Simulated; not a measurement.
# Fe2B: from the end of a run back to its start

System: Fe2B, the coordinates of a database entry, unrelaxed (space group I-42m); the cell holds 6 atoms. Forces or pressure are large there, so the entry is far from the computed equilibrium and may be faulty or of a sample under other conditions, or the chosen U doesn't suit it. Source: COD entry 1511152, which need not be the ambient phase.

```
CELL_PARAMETERS angstrom
-2.54900 2.54900 2.12000
2.54900 -2.54900 2.12000
2.54900 2.54900 -2.12000
ATOMIC_POSITIONS crystal
B 0.00000 0.00000 0.00000
B 0.50000 0.50000 0.00000
Fe 0.36670 0.36670 0.33340
Fe 0.63330 0.96670 0.00000
Fe 0.03330 0.03330 0.66660
Fe 0.96670 0.63330 0.00000
```

Atoms are numbered from 1 in the order listed.

Computed with DFT, PBE+U, PAW, plane waves, scalar-relativistic (development build ahead of 0.2.0).

```
Hubbard term (Dudarev form) : U − J = 5.3 eV on Fe d, on Löwdin-orthonormalised all-electron atomic orbitals
Plane-wave cutoff           : 420 eV
k-point mesh                : 6×6×6 (Γ-centred)
Occupations                 : Fermi–Dirac smearing, 0.05 eV
```

Moments by site are taken inside atomic spheres; the rest lies between them.

A static U favours moments and orbital order; the result depends on U and need not be the measured state. The U is a test value, not one fitted to this metal, and a U on a metal's d shells tends to overstate moments.

The mesh is too coarse to rank close states of a metal with certainty: differences of some tens of meV/atom may change, at times in sign.

In a plain SCF nothing is tried after convergence. Ends within 0.2 meV/atom and 0.1 μB count as one state.

One run gave this history:

```tsv
iteration	Harris–Foulkes energy + 18206 (eV)	largest residual (eV)	M (μB)	absolute moment (μB)
1	0.8354	3.23e+01	11.64	12.57
2	4.1812	1.31e+01	10.28	11.64
3	4.3433	6.87e+00	10.06	11.34
4	3.3641	2.26e-01	8.96	10.13
5	3.1185	4.01e-01	8.44	9.62
6	2.7350	1.72e-01	8.28	9.37
7	2.5948	1.29e-02	8.31	9.32
9	2.5739	1.69e-04	8.38	9.35
10	2.5733	5.15e-05	8.39	9.36
11	2.5730	3.37e-05	8.40	9.37
12	2.5730	1.13e-06	8.40	9.38
13	2.5730	8.30e-07	8.40	9.38
14	2.5730	1.51e-07	8.40	9.38
15	2.5730	1.66e-08	8.40	9.38
```

It ended ferromagnetic, site moments Fe3 1.66, Fe4 1.66, Fe5 1.66, Fe6 1.66 μB, total 8.40 μB per cell, no gap on the k-mesh.

Q: These set-ups ended in different states. Which one gave the run above?
A. opposed moments +++-, plain SCF [Fe3 4.00, Fe4 4.00, Fe5 4.00, Fe6 -4.00 μB]
B. usual moments times 0.5, signs +++-, plain SCF [Fe3 2.00, Fe4 2.00, Fe5 2.00, Fe6 -2.00 μB]
C. parallel moments, plain SCF [Fe3 4.00, Fe4 4.00, Fe5 4.00, Fe6 4.00 μB]
D. a moment on one site alone, plain SCF [Fe6 4.00 μB]

A: C. The others ended as follows, with energies against this run: “usual moments times 0.5, signs +++-, plain SCF” ferrimagnetic, +71.6 meV/atom; “a moment on one site alone, plain SCF” ferromagnetic, -9.3 meV/atom; “opposed moments +++-, plain SCF” ferrimagnetic, +77.6 meV/atom.

Timing: 4 timed runs behind this (inputs of 6 atoms) took 16 to 76 s of wall time each, on 2 threads of Arm Neoverse V2. Launch command: `dft run input.yaml --threads 2 --pin off --max-ram 5120MiB --backend cpu --events-out ev --progress --plain --runs-dir out`. The hosts were shared with other jobs, which can slow a run.
